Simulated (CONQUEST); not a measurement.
BP:

```
CELL_PARAMETERS angstrom
3.20885 0.00000 0.00000
0.00000 3.20885 0.00000
0.00000 0.00000 4.53800
ATOMIC_POSITIONS crystal
P 0.49849 0.99955 0.75510
P 0.99849 0.49955 0.25510
B 0.49720 0.49063 0.49967
B 0.99720 0.99063 0.99967
```

The cell isn't the ideal one: atoms moved at random, drawn with an rms of 0.05 Å.

Base run:

- Program: CONQUEST 1.3
- Functional: PBE
- Potentials or basis: PseudoDojo NC PBE, SZ, linear scaling with L range 16 bohr, grid cutoff 120 Ha
- Occupations: none (density matrix without k points)
- Spin: no spin polarisation

Its results: pressure 19.7 GPa; largest force 0.981 eV/Å.

Question: The run is repeated on the same cell with these changes: potentials or basis from PseudoDojo NC PBE, SZ, linear scaling with L range 16 bohr, grid cutoff 120 Ha to PseudoDojo NC PBE, SZ, grid cutoff 120 Ha; occupations from none (density matrix without k points) to fermi-dirac, width 0.05 eV. What comes out?

Answer: Pressure 18.0 GPa; largest force 0.913 eV/Å.

Caveats: the atomic basis is small; the basis of atomic orbitals isn't converged, which shifts pressures, moduli and gaps; the density matrix is cut off at a finite range, which raises the energy and shifts forces and pressure (some runs).

Timing: of two timed runs behind this (PBE single point), the shorter took 7.6 s of wall time and the longer 73 s, on one thread of Intel Xeon 6975P-C (Granite Rapids). Launch command: `OMP_NUM_THREADS=1 Conquest`. The hosts were shared with other jobs.
